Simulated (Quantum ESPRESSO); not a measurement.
Crystal: LuAs.

```
Lu As
1.0
     0.00000    2.83819    2.83819
     2.83819    0.00000    2.83819
     2.83819    2.83819    0.00000
Lu As
1 1
Direct
  0.50000 0.50000 0.50000
  0.00000 0.00000 0.00000
```

The cell is a database's computed one.

* Program: Quantum ESPRESSO 7.5
* Task: single point
* Functional: PBE
* Potentials or basis: SSSP 1.3 efficiency PBE
* Cutoff: 748 eV
* Density cutoff: 5987 eV
* k mesh: 8 × 8 × 8
* Occupations: fermi-dirac, width 0.05 eV
* Spin: no spin polarisation

On this cell: pressure 0.9 GPa; largest force zero by symmetry; band gap on the k mesh none (metal or under the smearing width).

The same run follows on a disturbed copy (atoms moved at random, drawn with an rms of 0.05 Å):

```xyz
2
Lattice="0.0000 2.8382 2.8382 2.8382 0.0000 2.8382 2.8382 2.8382 0.0000" Properties=species:S:1:pos:R:3 pbc="T T T"
Lu    2.8381    2.8342    2.8276
As   -0.0785    0.0058   -0.0388
```

What does the disturbed cell give?

The energy (extrapolated to zero smearing) moves by +9.9 meV/atom; pressure 1.2 GPa; largest force 0.471 eV/Å; band gap on the k mesh none (metal or under the smearing width).

Forces in eV/Å, atoms in the order of the input:
```
Lu  -0.442  0.054 -0.155
As   0.442 -0.054  0.155
```

Stress tensor (GPa, compression positive):
```
 1.62  0.03 -0.09
 0.03  0.91  0.01
-0.09  0.01  0.99
```

Run times: of two timed runs behind this (PBE single point; inputs of 2 atoms), the shorter took 58 s of wall time and the longer 4.4 min, on one thread of Arm Neoverse V1. Launch command of the longer: `OMP_NUM_THREADS=1 pw.x -in pw.in > pw.out`. The hosts were shared with other jobs, which can slow a run.
